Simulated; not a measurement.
**EuS (Fm-3m): comparison of magnetic orders**

Aim: a comparison of magnetic orders, for EuS (Fm-3m), run from a script.

The COD entry's cell or inner coordinates are ideal or old and differ from later refinements, so a difference from it is no clean test against experiment.

All numbers are computed with the Python package of the program. Level of theory: DFT PBEsol+D4, plane waves, PAW.

### 1 The structure

Symmetry: Fm-3m, No. 225, cubic system. The conventional cell has a = 5.957 Å, b = 5.957 Å, c = 5.957 Å, α = 90.00°, β = 90.00°, γ = 90.00°. Eu (site symmetry m-3m) is surrounded by 6 S at 2.98 Å. S (site symmetry m-3m) has 6 Eu at 2.98 Å as nearest neighbours.

No structure file is read: the coordinates are typed or built in the script.

### 2 The script

The input, eus.py:

```python
"""Magnetic orders of EuS compared."""

import warnings

import dft
import numpy as np

params = {
    "filling": "cold",
    "dispersion": "d4",
    "kmesh": (10, 10, 10),
    "tolerance": 1e-07,
    "n_empty": 16,
}


def count_gap(report):
    # lowest empty less highest filled band, counting bands; zero where they overlap
    return max(report.get("gap_by_band_count_ev") or 0.0, 0.0)

CELL = [
    [0.0, 2.9785, 2.9785],
    [2.9785, 0.0, 2.9785],
    [5.957, 5.957, 0.0],
]
ATOMS = [
    ("Eu", [0.0, 0.0, 0.0]),
    ("S", [0.5, 0.5, 0.25]),
    ("Eu", [0.0, 0.0, 0.5]),
    ("S", [0.5, 0.5, 0.75]),
]


def ordered(moments):
    crystal = dft.Crystal(lattice=dft.Lattice.of(CELL))
    for (symbol, position), moment in zip(ATOMS, moments):
        crystal = crystal.atom(symbol, position, moment=moment or None)
    return crystal

warnings.simplefilter("ignore", dft.DeckWarning)

# starting moments in muB, one an atom
orders = {
    "FM": [7, 0, 7, 0],
    "AFM": [7, 0, -7, 0],
}

rows = []
for label, moments in orders.items():
    setup = (
        ordered(moments).calculation()
        .eigensolver("auto", mixed_precision=False)
        .occupations(params["filling"])
        .functional(dft.Functional.PBESOL, dispersion=params["dispersion"])
        .kpoints(*params["kmesh"])
        .scf(tolerance=params["tolerance"], extra_bands=params["n_empty"])
        .basis(10 * dft.Ha)
        .spin("collinear")
        .band_table()
    )
    r = setup.run(threads=1, backend="cpu").report
    rows.append((label, r["free_energy_ev"], r["magnetization_mub"], r["absolute_magnetization_mub"], max(abs(m) for m in r["site_moments_mub"]), count_gap(r)))
    print(label, "site moments:", [round(m, 2) for m in r["site_moments_mub"]])

lowest = min(row[1] for row in rows)
rows = [(row[0], 1000 * (row[1] - lowest) / 2, *row[2:]) for row in sorted(rows, key=lambda row: row[1])]
for row in rows:
    print("; ".join(f"{name} = {round(v, 4) if isinstance(v, float) else v}" for name, v in zip(["order", "meV/magnetic atom", "net muB", "absolute muB", "largest site muB", "gap by band count eV"], row)))
print("lowest of these starts:", rows[0][0])
```

### 3 What the engine is handed

The engine receives this input (first run):

```yaml
crystal:
  lattice:
    - [0.0, 2.9785, 2.9785]
    - [2.9785, 0.0, 2.9785]
    - [5.957, 5.957, 0.0]
  atoms:
    - { symbol: Eu, position: [0.0, 0.0, 0.0], spin: 7.0 }
    - { symbol: S, position: [0.5, 0.5, 0.25] }
    - { symbol: Eu, position: [0.0, 0.0, 0.5], spin: 7.0 }
    - { symbol: S, position: [0.5, 0.5, 0.75] }
basis:
  ecutwfc: 272.11386245988
kpoints:
  mp_grid:
    grid: [10, 10, 10]
hamiltonian:
  xc: pbesol
  dispersion: d4
magnetization:
  spin_polarized: true
scf:
  n_extra_bands: 16
  convergence:
    dr2_threshold: 1.0e-07
  occupations:
    method: cold
  eigensolver:
    kind: auto
    mixed_precision: false
output:
  eigenvalues: true
```

### 4 Running it

Run with:

```bash
> python eus.py
```

The log of the run:

```text
FM site moments: [6.78, -0.07, 6.78, -0.07]
AFM site moments: [6.75, -0.0, -6.75, 0.0]
order = FM; meV/magnetic atom = 0.0; net muB = 13.9959; absolute muB = 14.2948; largest site muB = 6.7825; gap by band count eV = 0.0
order = AFM; meV/magnetic atom = 38.9178; net muB = 0.0; absolute muB = 13.9276; largest site muB = 6.7486; gap by band count eV = 0.0
lowest of these starts: FM
```

It took 98 s on 1 thread of Arm Neoverse V1, shared host; peak memory 0.73 GiB.

### 5 Inputs of later runs

The engine's inputs for the other runs:

Run 2, against run 1:

```diff
@@ -9 +9 @@
-    - { symbol: Eu, position: [0.0, 0.0, 0.5], spin: 7.0 }
+    - { symbol: Eu, position: [0.0, 0.0, 0.5], spin: -7.0 }
```

### 6 What the script built

Run 2 starts from these 4 atoms:

```xyz
4
Lattice="0.000 2.978 2.978 2.978 0.000 2.978 5.957 5.957 0.000" Properties=species:S:1:pos:R:3 pbc="T T T"
Eu    0.000    0.000    0.000
S     2.978    2.978    2.978
Eu    2.978    2.978    0.000
S     5.957    5.957    2.978
```

Lines on the test bed's own set-up are left out of the output.

### 7 The runs side by side

From the records of these 2 runs:

| run | order | energy from run 1 (meV/atom) | moment (μB/cell) | SCF cycles | CPU time (s) |
| --- | --- | --- | --- | --- | --- |
| 1 | FM | 0.00 | 14.00 | 17 | 60 |
| 2 | AFM | 19.46 | 0.00 | 18 | 38 |

Energies are free energies F = E - TS of the smeared occupations. 

### 8 Outcome

```
                     quantity                       value
                runs compared                           2
 FM site moments (as printed)  [6.78, -0.07, 6.78, -0.07]
AFM site moments (as printed)    [6.75, -0.0, -6.75, 0.0]
```

Runs 1, 2: each has a cutoff under the recommended one, so what rests on them isn't a property of the system. In order of energy: ferromagnetic (+0.0 meV an atom, largest site moment 6.78 μB) and antiferro- or ferrimagnetic (+19.5 meV an atom, largest site moment 6.75 μB). These are the states reached from the starts typed. The cutoff lies under the one recommended for these potentials. Open f shells: without a Hubbard U, without spin-orbit coupling; the state reached hangs on the start and needn't be the lowest. Without U the f states sit at the Fermi level and can close a real gap. Of the deposited cell: the entry's cell lengths or inner coordinates differ somewhat from later room-temperature determinations. Each row is the state reached from that start at the given structure, not necessarily the lowest of its order; other orders weren't tried.
